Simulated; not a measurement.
# NaI: the effect of functional

NaI:

```
CELL_PARAMETERS angstrom
0.00000 3.19266 3.19266
3.19266 0.00000 3.19266
3.19266 3.19266 0.00000
ATOMIC_POSITIONS crystal
I 0.50000 0.50000 0.50000
Na 0.00000 0.00000 0.00000
```

The cell isn't the ideal one: volume scaled by 0.96.

Alike in all runs:

| Item | Value |
| --- | --- |
| Program | unnamed code |
| Task | single point |
| Potentials or basis | all-electron LAPW, scalar-relativistic |
| Basis error allowed | 0.001 eV/atom |
| k mesh | 7 × 7 × 7 |
| Occupations | fermi-dirac, width 0.05 eV |
| Spin | no spin polarisation |

Question: One run gave: gap on the mesh 3.62 eV; pressure 0.2 GPa. Which functional did it use?
A. r2SCAN
B. LDA
C. PBEsol

Answer: C.

| functional | cutoff | gap on the mesh (eV) | pressure (GPa) |
| --- | --- | --- | --- |
| LDA | 139 eV (chosen from the basis error) | 3.44 | -1.1 |
| PBEsol | 138 eV (chosen from the basis error) | 3.62 | 0.2 |
| r2SCAN | 138 eV (chosen from the basis error) | 4.56 | 0.7 |

Caveats: spin-orbit coupling is left out, which moves the levels of the heavy elements.

Wall-clock times with 2 atoms in the input: LDA single point, 2.8 s; PBEsol single point, 3 s; r2SCAN single point, 4 s. They ran on one thread of Arm Neoverse V2. This isn't a like-for-like benchmark. The hosts were shared with other jobs. The program was a development build.
